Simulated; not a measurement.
Runs of the program on AgPt. The structure is hexagonal, space group P-6m2 (No. 187). Conventional cell: a = 2.783 Å, b = 2.783 Å, c = 4.795 Å, α = 90.00°, β = 90.00°, γ = 120.00°. Pt (site symmetry -6m2) is surrounded by 6 Pt at 2.78 Å and 6 Ag at 2.89 Å. Around Ag (site symmetry -6m2) lie 6 Ag at 2.78 Å and 6 Pt at 2.89 Å. The cell comes from a database or a generator and needn't be the stable form of this composition.

```tsv
task	level	cutoff (eV)	pressure (GPa)	V0 of scaled cells (Å³/atom)	B0 (GPa)
band structure	LDA	268	-9.6	-	-
band structure	PBEsol	268	-4.5	-	-
equation of state	PBEsol	-	-	(b)	197
equation of state	LDA	-	-	(a)	218
```

Alike in all rows: potentials or basis all-electron LAPW, scalar-relativistic; no spin polarisation; cell as given; k mesh 11 × 11 × 6; smearing fermi-dirac 0.05 eV; basis error allowed 0.001 eV/atom.

Fill in the values left out.

(a) 15.29; (b) 15.69.

Caveats: the cell was scaled at fixed shape and fractional positions, which overstates the stiffness of a crystal with free parameters, most of all of layers and chains (some runs).

Runs at the PBE level aren't shown here.

Wall times with 2 atoms in the input: PBEsol band structure, 72 s; LDA band structure, 80 s; PBEsol equation of state, 6.8 min; LDA equation of state, 6.8 min. They ran on one thread of Intel Xeon at 2.7 GHz. The times give a sense of scale, and aren't a controlled comparison. The hosts were shared, so the times are rough. The program was a development build.
